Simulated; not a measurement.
Crystal: ScF3.

```
CELL_PARAMETERS angstrom
4.01245 0.00000 0.00000
0.00000 4.01245 0.00000
0.00000 0.00000 4.01245
ATOMIC_POSITIONS crystal
Sc 0.00000 0.00000 0.00000
F 0.00000 0.00000 0.50000
F 0.00000 0.50000 0.00000
F 0.50000 0.00000 0.00000
```

Program: an electronic-structure code. Alike in all runs: task projected density of states; potentials or basis built-in PAW; no spin polarisation; cell as given; k mesh 7 × 7 × 7; cutoff (eV) 500; smearing fermi-dirac 0.05 eV.

Q: Order these runs on this cell by their band gap on the k mesh, lowest first.
A. level r2SCAN+U; U Sc d U = 2 eV; hubbard projectors ortho-atomic (the default); double counting fll (the default)
B. level r2SCAN+U; U Sc d U = 4 eV; hubbard projectors ortho-atomic (the default); double counting fll (the default)
C. level r2SCAN+U; U Sc d U = 3 eV; hubbard projectors ortho-atomic (the default); double counting fll (the default)
D. level r2SCAN+U; U Sc d U = 5 eV; hubbard projectors ortho-atomic (the default); double counting fll (the default)
E. level r2SCAN

A: E (7.09 eV), A (7.59 eV), C (7.85 eV), B (8.13 eV), D (8.42 eV).

Caveats: odd divisions of the mesh miss points on the zone boundary, where band edges often lie, so the gap on the mesh can be too wide; the density of states is complete only up to the lowest level of the last band computed.

A k mesh can miss the band edges.

Timing: 5 timed runs behind this (inputs of 4 atoms) took 5 to 5.8 s of wall time each (median 5.7 s), on 2 threads of Arm Neoverse V2. Launch command: `dft run input.yaml --threads 2 --pin off --max-ram 5632MiB --backend cpu --events-out ev --progress --plain --runs-dir out`. The hosts were shared, so the times are rough. The program was a development build.
